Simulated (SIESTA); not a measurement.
## GaS under changes of volume

One of the cells (21.565 Å³/atom); the others are scaled copies at fixed shape and fractional positions:

```
Ga S
1.0
     3.58500    0.00000    0.00000
    -1.79250    3.10470    0.00000
     0.00000    0.00000   15.50000
Ga S
4 4
Cartesian
  1.7925 1.0349 12.8650
  0.0000 2.0698 5.1150
  1.7925 1.0349 10.3850
  0.0000 2.0698 2.6350
  1.7925 1.0349 6.2000
  0.0000 2.0698 13.9500
  1.7925 1.0349 1.5500
  0.0000 2.0698 9.3000
```

| Property | Result |
| --- | --- |
| Program | SIESTA 5.4.2 |
| Functional | LDA |
| Potentials or basis | PseudoDojo 0.4 standard (LDA files) |
| Basis | DZP (energy shift 0.003 Ry; two zetas on semicore shells) |
| Grid cutoff | 800 Ry |
| Energy shift | 0.003 Ry |
| k mesh | 7 × 7 × 2 |
| Occupations | fermi-dirac, width 0.05 eV |
| Spin | no spin polarisation |

```tsv
volume (Å³/atom)	energy over the lowest point (meV/atom)	pressure (GPa)	gap on the mesh (eV)	largest force (eV/Å)
20.271	3.18	2.1	1.41	0.611
20.702	0.00	0.3	1.43	0.533
21.134	?	?	?	?
21.565	6.36	-2.6	1.48	0.389
21.996	15.02	-3.8	1.42	0.322
22.428	26.83	-4.9	1.31	0.316
22.859	41.43	-5.9	1.21	0.445
```

Question: What does the run at 21.134 Å³/atom give?

Answer: Energy over the lowest point 1.22 meV/atom; pressure -1.2 GPa; gap on the mesh 1.45 eV; largest force 0.460 eV/Å.

Worked out: A Birch-Murnaghan fit of order 3 (a polynomial in V^(-2/3)) to the other rows has its minimum at 20.79 Å³/atom with B0 = V·E''(V) = 77 GPa and B' = 4.4 at fixed shape and positions, which overstates the stiffness. It gives 1.22 meV/atom at 21.134 Å³/atom, against the run's 1.22, and -dE/dV = -1.2 GPa, against -1.2. A parabola through the other rows of the gap, of slope 0.115 eV per unit of ln V there, gives 1.48 eV, against the run's 1.45.

Energies are extrapolated to zero smearing.

Caveats: an odd mesh through Γ misses points on the zone boundary, where band edges often lie; the basis of atomic orbitals isn't converged, which shifts pressures, moduli and gaps. Spin-orbit coupling on Ga is left out.

Cost: 7 timed runs behind this (LDA single point; inputs of 8 atoms) needed 4.6 to 6 min of wall time each (median 5.1 min), on one thread of Intel Xeon Platinum 8375C (Ice Lake). Launch command of the longest: `siesta GaS.fdf > GaS.out 2>&1`. The hosts were shared with other jobs, which can slow a run.
